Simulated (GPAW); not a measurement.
**Au in GPAW: the effect of dispersion**

Crystal: Au.

```
Au
1.0
     0.00000    2.03500    2.03500
     2.03500    0.00000    2.03500
     2.03500    2.03500    0.00000
Au
1
Direct
  0.00000 0.00000 0.00000
```

Alike in all runs:

- Program: GPAW 26.7.0
- Task: relaxation of cell and atoms
- Functional: PBEsol
- Potentials or basis: PAW data sets generated in the run's folder for this functional
- Cutoff: 600 eV
- Basis: pw
- k mesh: 11 × 11 × 11
- Occupations: fermi-dirac, width 0.05 eV
- Spin: no spin polarisation

Each run relaxes the cell or the atoms first.

```csv
dispersion,relaxed volume (Å³/atom)
none,?
D3,16.81
D3(BJ),16.72
D3(BJ)-ATM,16.85
D4,16.94
```

Q: What does the run with dispersion none give?

A: Relaxed volume 17.28 Å³/atom.

Caveats: with this Au data set, volumes or pressures lay over 1.5 % or 2 GPa off other programs in two to four cells of ten; the real-space grid changes only in steps as the cell moves; pairwise dispersion overbinds metals, which lowers pressure and volume (some runs); the relaxation stopped at its first step, so nothing moved (some runs).

Runs at the PBE level aren't shown here.

Run times: 5 timed runs behind this needed 12 to 26 s of wall time each (median 20 s), on one thread of Intel Xeon Platinum 8488C (Sapphire Rapids). Of these: PBEsol+D3 cell relaxation, 18 s; PBEsol cell relaxation, 26 s. The times give a sense of scale, and aren't a controlled comparison. The hosts were shared, so the times are rough.
